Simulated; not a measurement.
**MgF₂: how strain makes field gradients**

```xyz
6
Lattice="4.6213 0.0000 0.0000 0.0000 4.6213 0.0000 0.0000 0.0000 3.0159" Properties=species:S:1:pos:R:3 pbc="T T T"
Mg    0.0000    0.0000    0.0000
Mg    2.3106    2.3106    1.5079
F     1.3993    1.3993    0.0000
F     0.9113    3.7100    1.5079
F     3.2220    3.2220    0.0000
F     3.7100    0.9113    1.5079
```

Atom numbers follow the list: Mg1, Mg2, F3, F4, F5, F6.

The geometry is COD entry 9007534, unchecked; take it as a test cell.

Computed with DFT, PBE, all-electron PAW with datasets made for the crystal, scalar-relativistic.

Numerical set-up: a Γ-centred 5×5×7 k mesh, Fermi–Dirac smearing of 0.02 eV, cutoff 400 eV (chosen by the program for this cell), no spin polarisation.

The strain is applied along the Cartesian axes of the cell as listed (γ is the engineering shear, twice εxy = εyz = εzx). Fractional coordinates are held (clamped ions).

The columns are Cartesian components of the electric field gradient at the nuclei, in 10²¹ V/m².

Only quantities that a quadratic follows smoothly over the whole series are listed; rougher ones are left out.

```tsv
γ	Vxy at Mg1	Vxy at F3
-0.0200	-0.57	3.94
0.0000	-0.38	4.07
0.0100	-0.28	4.14
0.0200	-0.19	4.20
0.0300	-0.10	4.25
```

(1) Fit the series and give the gradient–strain slopes.

(2) One run, at γ = -0.0100, is withheld. Predict its row.

Results:

(1) Least-squares fits y = p0 + p1 x + p2 x² to the rows give Vxy at Mg1: p1 = 9.51, p2 = -8.4; Vxy at F3: p1 = 6.45, p2 = -18. The slopes p1 are in 10²¹ V/m² per unit strain, for clamped ions.

(2) The fits give -0.47, 4.01; the run gave -0.48, 4.01.

Cost: 6 timed runs behind this (inputs of 6 atoms) needed 9.4 to 16 s of wall time each (median 10 s), on 2 threads of Arm Neoverse V1 or Intel Xeon 6975P-C (Granite Rapids). Launch command: `dft run input.yaml --threads 2 --pin off --max-ram 6144MiB --backend cpu --events-out ev --progress --plain --runs-dir out`. The hosts were shared, and the program was a development build.
